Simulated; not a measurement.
# Fixed-spin-moment curve of MnI2 (P-3m1)

Geometry: a structure as deposited in COD (the entry's cell lengths or inner coordinates differ somewhat from later room-temperature determinations); nothing is relaxed.

Functional, mesh and filling: LDA, 9×9×5 k mesh, Fermi–Dirac smearing of 0.05 eV. PAW means the program on its default frozen-core files; LAPW is all-electron LAPW. Site moments are integrated in spheres about the atoms, whose radii differ between the methods.

The first input and its command:

```yaml
crystal:
  lattice:
    - [4.16, 0.0, 0.0]
    - [-2.08, 3.6026656797, 0.0]
    - [0.0, 0.0, 6.82]
  atoms:
    - { symbol: Mn, position: [0.0, 0.0, 0.0], spin: 4.0 }
    - { symbol: I, position: [0.3333333333, 0.6666666667, 0.25] }
    - { symbol: I, position: [0.6666666667, 0.3333333333, 0.75] }
magnetization:
  spin_polarized: true
kpoints:
  mp_grid: { grid: [9, 9, 5] }
scf:
  occupations: { method: fermi_dirac, width: 0.05 }
  lower_state_search: "off"
hamiltonian:
  xc: lda
  pseudopotentials: { kind: paw }
output:
  forces: true
  stress: true
  eigenvalues: true
  populations: true
  dos: { projected: true, de: 0.1, e_range: [-8, 5] }
  write_density: true
  write_potential: true
  elf: true
  volumetric_format: npy
```

Command: `dft run input.yaml --threads 2 --pin off --max-ram 6144MiB --backend cpu --events-out ev --progress --plain --runs-dir out`

The input for «total moment held at 6.75 μB» by PAW differs from it in these lines, output keys apart:

```diff
-    - { symbol: Mn, position: [0.0, 0.0, 0.0], spin: 4.0 }
+    - { symbol: Mn, position: [0.0, 0.0, 0.0], spin: 6.75 }
+  initial_magnetization: 6.75
+  spin_locking: { lock_magnetization: hard }
```

The input for «total moment held at 3.5 μB» by LAPW differs from it in these lines, output keys apart:

```diff
-    - { symbol: Mn, position: [0.0, 0.0, 0.0], spin: 4.0 }
+    - { symbol: Mn, position: [0.0, 0.0, 0.0], spin: 3.5 }
+  initial_magnetization: 3.5
+  spin_locking: { lock_magnetization: hard }
-  pseudopotentials: { kind: paw }
+  pseudopotentials: { kind: all_electron, lapw: { basis_error: 0.001 } }
```

Each run fixes M = N↑ − N↓ with two Fermi levels; the holding field B = (E_F↑ − E_F↓)/2μB is the slope of the free energy against M over μB. Energies count from each method's free run. The held moment starts on the atoms that carry the free run's moments.

The free PAW run: Site moments (μB): Mn1 4.45, I2 0.11, I3 0.11. Cell moment 5.00 μB.

| M (μB/cell) | ΔF PAW (meV/cell) | ΔF LAPW (meV/cell) | B, PAW (T) | largest site moment, PAW (μB) | pressure, PAW (GPa) |
| --- | --- | --- | --- | --- | --- |
| 0.00 | +2421.8 | – | – | 0.00 | -11.0 |
| 1.25 | +2103.0 | +2091.3 | -5153 | 1.37 | -9.9 |
| 2.50 | +1537.0 | +1532.6 | -9856 | 2.63 | ? |
| 3.50 | +914.3 | +911.9 | -11376 | 3.48 | -7.3 |
| 4.25 | +420.3 | – | -11128 | 4.02 | -5.7 |
| 5.50 | +929.4 | – | +35061 | 4.55 | ? |
| 6.00 | +2001.0 | – | +38832 | 4.66 | -1.5 |
| 6.75 | +3785.6 | – | +43332 | 4.82 | 1.5 |

Task: Give the missing entry: row "5.50", column "pressure, PAW (GPa)".

Result: -2.9.

Task: Fill in "pressure, PAW (GPa)" for the row "2.50".

Result: -9.1.

Against an unpolarised PAW run, spin polarisation gains 807.3 meV per atom; the pressure goes from -11.0 to -4.0 GPa, the usual magnetovolume effect: the magnetic state wants the larger volume.

Separate runs put a uniform field on the spins (g = 2):

```tsv
field (T)	M PAW (μB/cell)	M LAPW (μB/cell)
300	5.000	–
600	5.000	5.000
```

The rows needn't lie on one branch: at M = 0 the run is unmagnetised, so slopes across such rows needn't follow B.

The PAW files were made with PBE; the program remakes their cores once for the run's functional and then keeps them frozen. The runs typed with the search for lower states off end where their start leads. Spin–orbit coupling is left out although heavy atoms are present. These are results for the start and cell typed. The real compound can order otherwise, in a larger cell, or not at all, since semilocal functionals at zero temperature often overstate magnetism.

Time and hardware: 17 timed runs behind this (inputs of 3 atoms) took 2.8 to 27 s of wall time each (median 7 s), on 2 threads of Intel Xeon Platinum 8488C (Sapphire Rapids). The hosts were shared, so the times are rough. The program was a development build.
